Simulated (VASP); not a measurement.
Crystal: SrSi3Au.

```xyz
5
Lattice="-2.2138 2.2138 4.9549 2.2138 -2.2138 4.9549 2.2138 2.2138 -4.9549" Properties=species:S:1:pos:R:3 pbc="T T T"
Au    0.0000    0.0000    6.2752
Sr    0.0000    0.0000    9.9005
Si    0.0000    2.2138    2.5352
Si    2.2138    0.0000    2.5352
Si    0.0000    0.0000    3.7512
```

The cell is a database's computed one.

* Program: VASP 6.6.1
* Task: relaxation of cell and atoms
* Functional: BLYP
* Dispersion: D4
* Potentials or basis: VASP PAW PBE potentials, release 64 (Au, Sr_sv, Si)
* Cutoff: 600 eV
* k mesh: 9 × 9 × 9
* Occupations: fermi-dirac, width 0.05 eV
* Spin: no spin polarisation

At the start: pressure 1.2 GPa; volume 19.43 Å³/atom.

How do energy, volume and symmetry change on relaxing?

Over 11 steps the energy falls by 2.1 meV/atom and the volume is 19.68 Å³/atom (+1.3 %); space group I4mm (No. 107, to 0.05 Å).

The path:
```csv
step,energy change (eV),largest force (eV/Å),pressure (GPa),volume (Å³)
1,0.0000,0.2468,1.21,97.13
2,-0.0071,0.0894,-0.59,99.21
3,-0.0077,0.1234,-0.19,98.73
4,-0.0092,0.0846,-0.11,98.60
5,-0.0103,0.0408,0.02,98.37
6,-0.0103,0.0422,0.04,98.34
7,-0.0106,0.0225,-0.01,98.40
8,-0.0107,0.0085,-0.05,98.44
9,-0.0107,0.0054,-0.05,98.45
10,-0.0107,0.0029,0.06,98.31
11,-0.0107,0.0030,0.01,98.38
```

Final structure:
```
Au Sr Si
1.0
    -2.21473    2.21473    5.01417
     2.21473   -2.21473    5.01417
     2.21473    2.21473   -5.01417
Au Sr Si
1 1 3
Cartesian
  0.0000 0.0000 6.3167
  0.0000 0.0000 0.0003
  0.0000 2.2147 2.5772
  2.2147 0.0000 2.5772
  0.0000 0.0000 3.7968
```

Caveat: the PAW data sets were made with another functional, which shifts forces and pressure a little; pairwise dispersion overbinds metals, which lowers pressure and volume.

Cost: the BLYP+D4 cell relaxation behind this (5 atoms in its input) took 32 min on one MPI rank of AMD EPYC 7R13 (Zen 3). The command was `mpirun -np 1 vasp_std > vasp.out`. The host was shared with other jobs, which can slow a run.
